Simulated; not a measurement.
# How far is PAW off for Sb?

```
Sb
1.0
     0.00000    2.30500    2.30500
     2.30500    0.00000    2.30500
     2.30500    2.30500    0.00000
Sb
1
Direct
  0.00000 0.00000 0.00000
```

Conventional cell: a = 4.610 Å, b = 4.610 Å, c = 4.610 Å, α = 90.00°, β = 90.00°, γ = 90.00°. Sb (atom 1) has 12 Sb at 3.26 Å as nearest neighbours.

The cell comes from COD entry 9013009, which wasn't checked; take it as a given geometry.

Spin–orbit coupling is left out, though it moves levels of the heavy atoms by tenths of an eV or more.

Levels of theory: DFT, r2SCAN, PAW with the program's default frozen-core files, scalar-relativistic; DFT, r2SCAN, all-electron LAPW, scalar-relativistic.

For PAW: a Γ-centred 12×12×12 k mesh, Fermi–Dirac smearing of 0.05 eV, cutoff 500 eV, no spin polarisation; the PAW files were made with PBE, and the program remakes their frozen cores for this functional. LAPW targets a basis error of 1 meV/atom. The runs share mesh, smearing and spin set-up. Plane-wave (PAW) pressures include the program's estimate of the Pulay term.

Stress and pressure are positive in compression.

Levels count from the Fermi level.

```
                      quantity     PAW    LAPW
                pressure (GPa)    7.93    7.95
highest filled level at X (eV)  -5.906  -5.906
  lowest empty level at X (eV)   0.305   0.304
highest filled level at W (eV)  -1.892  -1.892
  lowest empty level at W (eV)  10.735  10.742
```

Run times: of two timed runs behind this, the shorter needed 2.1 s of wall time and the longer 2.9 s, on one thread (processor not recorded). The program was a development build.
